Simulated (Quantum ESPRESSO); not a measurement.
The system is TiOs.

```
Os Ti
1.0
     3.08000    0.00000    0.00000
     0.00000    3.08000    0.00000
     0.00000    0.00000    3.08000
Os Ti
1 1
Direct
  0.00000 0.00000 0.00000
  0.50000 0.50000 0.50000
```

- Program: Quantum ESPRESSO 7.5
- Task: single point
- Functional: PBE
- Potentials or basis: SSSP 1.3 efficiency PBE
- Cutoff: 748 eV
- Density cutoff: 5987 eV
- k mesh: 9 × 9 × 9
- Occupations: fermi-dirac, width 0.05 eV
- Spin: no spin polarisation

On this cell: pressure 3.4 GPa; largest force zero by symmetry; band gap on the k mesh none (metal or under the smearing width).

The same run follows on a disturbed copy (atoms moved at random, drawn with an rms of 0.05 Å):

```xyz
2
Lattice="3.0800 0.0000 0.0000 0.0000 3.0800 0.0000 0.0000 0.0000 3.0800" Properties=species:S:1:pos:R:3 pbc="T T T"
Os    0.0424    0.0309    0.0104
Ti    1.4700    1.5813    1.5009
```

Task: What does the disturbed cell give?

Result: The energy (extrapolated to zero smearing) moves by +27.7 meV/atom; pressure 4.8 GPa; largest force 0.905 eV/Å; band gap on the k mesh none (metal or under the smearing width).

Forces on the atoms (eV/Å):
```
Os  -0.823  0.078 -0.368
Ti   0.823 -0.078  0.368
```

Stress tensor (GPa, compression positive):
```
 4.40 -0.10  0.49
-0.10  5.11 -0.05
 0.49 -0.05  4.97
```

Of two timed runs behind this (PBE single point; inputs of 2 atoms), the shorter took 29 s of wall time and the longer 2.6 min, on one thread of Arm Neoverse V2. Launch command: `OMP_NUM_THREADS=1 pw.x -in pw.in > pw.out`. The hosts were shared with other jobs.
